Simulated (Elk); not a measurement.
## Momentum density of HfOs (Pm-3m)

```
Hf Os
1.0
     3.23900    0.00000    0.00000
     0.00000    3.23900    0.00000
     0.00000    0.00000    3.23900
Hf Os
1 1
Cartesian
  0.0000 0.0000 0.0000
  1.6195 1.6195 1.6195
```

The conventional cell has a = 3.239 Å, b = 3.239 Å, c = 3.239 Å, α = 90.00°, β = 90.00°, γ = 90.00°. Hf (atom 1) is surrounded by 8 Os at 2.81 Å. Os (atom 2) has 8 Hf at 2.81 Å as nearest neighbours.

Unless marked otherwise, the numbers come from PBEsol, all-electron APW+lo in Elk 11.2.3 with local patches, scalar-relativistic. k mesh 8×8×8, Fermi-Dirac smearing of 0.027 eV, RKmax 7.5. Cell and positions are as listed in the database, not relaxed. The structure is one entry of a database and needn't be the stable phase.

The momentum density of the 56 electrons in bands (cores left out) is summed up to 8 bohr⁻¹ and integrated over planes: J(p) = ∬ ρ(p) d²p⊥, in electrons a cell per bohr⁻¹, impulse approximation, no correlation correction.

(1) What are the directional profiles (Cartesian directions)?

(2) How many electrons have |p| along the first direction under 4 bohr⁻¹?

Answers

(1) 

| p (bohr⁻¹) | J[100] | J[110] | J[111] |
| --- | --- | --- | --- |
| 0.00 | 12.189 | 12.813 | 13.161 |
| 0.25 | 12.106 | 12.357 | 12.384 |
| 0.50 | 11.419 | 11.137 | 11.095 |
| 0.75 | 9.939 | 9.731 | 9.738 |
| 1.00 | 8.267 | 8.083 | 7.933 |
| 1.25 | 6.333 | 6.283 | 6.160 |
| 1.50 | 4.733 | 4.786 | 4.996 |
| 1.75 | 3.690 | 3.753 | 3.724 |
| 2.00 | 3.123 | 3.088 | 3.036 |
| 2.25 | 2.653 | 2.618 | 2.607 |
| 2.50 | 2.266 | 2.281 | 2.307 |
| 2.75 | 2.009 | 2.037 | 2.052 |
| 3.00 | 1.861 | 1.864 | 1.860 |
| 3.25 | 1.733 | 1.730 | 1.733 |
| 3.50 | 1.613 | 1.610 | 1.608 |
| 3.75 | 1.494 | 1.496 | 1.491 |
| 4.00 | 1.379 | 1.379 | 1.377 |

(2) Twice the area under J[100] is 40.01 (the cutoff trims the planes, and the coarse grid in p adds an error of a per cent or so) of 56; the rest lies at higher momentum, in the tails that orthogonality to the cores and any tightly bound shells give, or beyond the cutoff.

Known limits: no spin-orbit coupling on heavy atoms; this read-out of Elk was held against a second program or published values on a few crystals only; momentum cutoff trims the tails of tight shells; anisotropy of a metal carries mesh noise.

The Elk run behind this (2 atoms in its input, one SCF iteration) took 88 s (wall time) on one thread of Arm Neoverse V1. Launch command: `OMP_NUM_THREADS=1 elk`. The host was shared with other jobs, which can slow a run.
